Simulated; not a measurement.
CH3CHO on a (110) slab of CdS (F-43m (No. 216)), 4 planes, outer planes CdS (top) and CdS (bottom), 1 a cell of 49.7 Å², relaxed and still whole (its atoms last):

```xyz
23
Lattice="8.3810 0.0000 0.0000 0.0000 5.9263 0.0000 0.0000 0.0000 26.8711" Properties=species:S:1:pos:R:3 pbc="T T T"
Cd    2.0952    2.9631    8.0000
Cd    6.2857    2.9631    8.0000
S     4.1905    1.4816    8.0000
S     0.0000    1.4816    8.0000
Cd    4.1905    0.0000   10.0952
Cd    0.0000    0.0000   10.0952
S     6.2857    4.4447   10.0952
S     2.0952    4.4447   10.0952
Cd    6.2600    2.9738   12.2608
Cd    2.1196    2.9665   12.2543
S    -0.0023    1.5139   12.1823
S     4.1917    1.4702   12.2247
Cd    0.0055   -0.3812   13.8043
Cd    4.1914   -0.2873   14.0402
S     2.0795    4.3347   14.3908
S     6.3040    4.3491   14.3965
C     4.1995    2.7727   17.0524
C     3.8039    1.3622   17.2839
O     3.9445    0.4379   16.4944
H     3.3041    3.3297   16.7150
H     4.9613    2.8735   16.2690
H     4.5308    3.2426   17.9885
H     3.3157    1.1437   18.2661
```

Computed with DFT PBE, scalar-relativistic, plane waves, PAW. Cutoff 420 eV; k points 2×3×1 on the computed 23-atom cell (Γ-centred); Gaussian smearing, width 0.05 eV; no spin polarisation. The cell repeats along c with a dipole correction in the vacuum.

It binds with 0.34 eV a molecule against the clean slab and the free molecule (no zero-point or thermal terms); its shortest contact is O–Cd 2.57 Å. Take first-order desorption with no barrier to adsorption, no reaction on the face and an assumed prefactor of 10^13 s⁻¹.

(1) How long does a molecule stay at 573 K?

(2) Where does its peak lie in a desorption experiment heated at 5 K/s?

(3) Is this physisorption or chemisorption?

The clean reference is an ideal cut relaxed in this small cell. Real faces with dangling bonds reconstruct or are passivated, and a lower clean face would weaken the binding, shorten τ and lower T_p.

This functional has no dispersion correction, so weak binding is underestimated.

Answers

(1) τ = ν⁻¹·exp(E/k_BT) with k_BT = 0.0494 eV: E/k_BT = 6.9, so τ ≈ 1×10^-10 s. At about one hit a site a second (10⁻⁶ mbar) the coverage is near τ × 1 s⁻¹, so a layer needs more than atmospheric pressure.

(2) The peak obeys E/(k_B·T_p²) = (ν/β)·exp(−E/k_BT_p). Solving gives T_p ≈ 132 K (E/k_BT_p = 29.8). An error of 0.1 eV in E moves it by about 39 K, and larger molecules have larger prefactors, which lowers it.

(3) The tightest contact, O–Cd 2.57 Å, is 1.22 times the sum of covalent radii, and deformation and lateral interaction add up to -0.02 eV; about 0.02 e cross the plane between them. It lies between the two: closer or more distorted than a van der Waals contact, longer than a covalent bond.

The reference crystal is the zinc-blende form of CdS, which isn't its usual structure.

Wall-clock times, where recorded: PBE cell relaxation (2 atoms), 2.3 s; PBE single point (3 runs, 7 to 23 atoms), 3.5 to 21 s each; PBE relaxation (5 runs, 7 to 23 atoms), 24 s to 24 min each. They ran on 4 threads of various AMD EPYC, Arm Neoverse and Intel Xeon processors. Launch command of the longest: `dft run input.yaml --threads 4 --pin off --max-ram 12288MiB --backend cpu --events-out ev --progress --plain --runs-dir out`. This isn't a like-for-like benchmark. The hosts were shared, and the program was a development build.
